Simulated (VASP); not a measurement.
The system is MgGeP2.

```
Ge P Mg
1.0
    -2.87964    2.87964    5.31203
     2.87964   -2.87964    5.31203
     2.87964    2.87964   -5.31203
Ge P Mg
2 4 2
Cartesian
  0.0000 2.8796 2.6560
  0.0000 0.0000 0.0000
  -1.4398 1.6151 3.9840
  4.3195 1.2645 -1.3280
  1.2645 1.4398 1.3280
  1.6151 1.4398 6.6400
  2.8796 0.0000 2.6560
  0.0000 0.0000 5.3120
```

The cell comes from a database or a generator and needn't be the stable form of this composition.

Base run:

| Quantity | Value |
| --- | --- |
| Program | VASP 6.6.1 |
| Functional | AM05 |
| Potentials or basis | VASP PAW PBE potentials, release 64 (Ge_d, P, Mg) |
| Cutoff | 520 eV |
| k mesh | 5 × 5 × 5 |
| Occupations | fermi-dirac, width 0.05 eV |
| Spin | no spin polarisation |

Its results: band gap on the k mesh 1.43 eV, direct; pressure 0.0 GPa; largest force 0.013 eV/Å.

Question: The run is repeated on the same cell with these changes: functional from AM05 to RPBE. What comes out?

Answer: Band gap on the k mesh 1.57 eV, direct; pressure 3.3 GPa; largest force 0.166 eV/Å.

RPBE binds less tightly than AM05, so the same cell stands under more pressure.

Caveats: the PAW data sets were made with another functional, which shifts forces and pressure a little.

Wall times with 8 atoms in the input: RPBE band structure, 14 min; AM05 band structure, 16 min. They ran on one MPI rank of Intel Xeon 6975P-C (Granite Rapids). Launch command: `mpirun -np 1 vasp_std > vasp.out`. Each time covers all that its run computed. The hosts were shared with other jobs.
